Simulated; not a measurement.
## Telling polymorphs of Y2MgSe4 apart by Mg-25

All values are calculated (DFT, PBE, plane waves and PAW, scalar-relativistic, 420 eV cutoff), not measured. Q(Mg-25) = 199.4 mb, I = 5/2. The cells come from the Materials Project (computed, not necessarily observed phases), with the atoms as given. Spin–orbit coupling is left out.

(1) A calculated Mg-25 parameter set reads: |C_Q| = 9.18 MHz, η = 0.00. Which structure does it belong to?
A. Fd-3m, 14 atoms in the cell run; Mg site: 4 Se at 2.61 Å
B. I-42d, 14 atoms in the cell run; Mg site: 4 Se at 2.74 Å; also 4 Se at 3.31 Å

## Answers

(1) B. Y2MgSe4 in I-42d gives |C_Q| = 9.18 MHz, η = 0.00; there Mg has 4 Se at 2.74 Å; also 4 Se at 3.31 Å. Y2MgSe4 in Fd-3m gives no gradient; there Mg has 4 Se at 2.61 Å.

Of two timed runs behind this (inputs of 14 atoms), the shorter needed 29 s of wall time and the longer 2 min, on one thread of Arm Neoverse V2. The hosts were shared with other jobs. The program was a development build.
